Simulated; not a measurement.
Input and command of a plane-wave DFT calculation:

```yaml
crystal:
  lattice:
    - [5.7183826337, -3.2747478644, 0.0285630317]
    - [5.7183826337, 3.2747478644, 0.0285630317]
    - [-3.7109156731, 0.0, 6.0833596736]
  atoms:
    - { symbol: Ga, position: [0.6389868053, 0.4434702011, 0.1266873618] }
    - { symbol: Ga, position: [0.4434702011, 0.6389868053, 0.6266873618] }
    - { symbol: Ga, position: [0.2655150888, 0.1359072565, 0.1164869171] }
    - { symbol: Ga, position: [0.1359072565, 0.2655150888, 0.6164869171] }
    - { symbol: S, position: [0.9083428547, 0.0917528555, 0.9794522509] }
    - { symbol: S, position: [0.0917528555, 0.9083428547, 0.4794522509] }
    - { symbol: S, position: [0.4238811082, 0.2518059236, 0.4999364385] }
    - { symbol: S, position: [0.2518059236, 0.4238811082, 0.9999364385] }
    - { symbol: S, position: [0.5805832731, 0.758334633, 0.0102470317] }
    - { symbol: S, position: [0.758334633, 0.5805832731, 0.5102470317] }
basis:
  ecutwfc: 500
kpoints:
  mp_grid: { grid: [6, 6, 6] }
  band_path:
    path:
      - [[0.0, 0.0, 0.0], [-0.36181415, 0.36181415, 0.0]]
      - [[-0.63818585, -0.36181415, 0.0], [-0.5, -0.5, 0.0], [0.0, 0.0, 0.0], [-0.5, -0.5, 0.5], [-0.73087595, -0.26912405, 0.5]]
      - [[-0.26912405, 0.26912405, 0.5], [0.0, 0.0, 0.5], [0.0, 0.0, 0.0]]
      - [[-0.5, 0.0, 0.5], [0.0, 0.0, 0.0], [-0.5, 0.0, 0.0]]
    npoints: 14
hamiltonian:
  xc: r2scan
scf:
  occupations: { method: gaussian, width: 0.02 }
  n_extra_bands: 25
output:
  forces: true
  stress: true
  eigenvalues: true
  populations: true
  dos: { projected: true, de: 0.02, nscf_kmesh: { grid: [9, 9, 9] } }
  bader: true
  write_density: true
  write_potential: true
  elf: true
  volumetric_format: npy
```

```bash
dft run input.yaml --threads 2 --pin off --max-ram 5120MiB --backend cpu --events-out ev --progress --plain --runs-dir out
```

Processor: Arm Neoverse V2, 2 threads, on a host shared with other jobs.

Question: Estimate time, memory and problem size.

Answer: About 7.7 min on 2 threads of Arm Neoverse V2, on a shared host, peak memory 2.7 GiB. It solves 69 bands at 68 k points (the mesh reduced by the symmetry that the task leaves, which can be less than the crystal's) with about 5771 plane waves, in 7 SCF iterations.
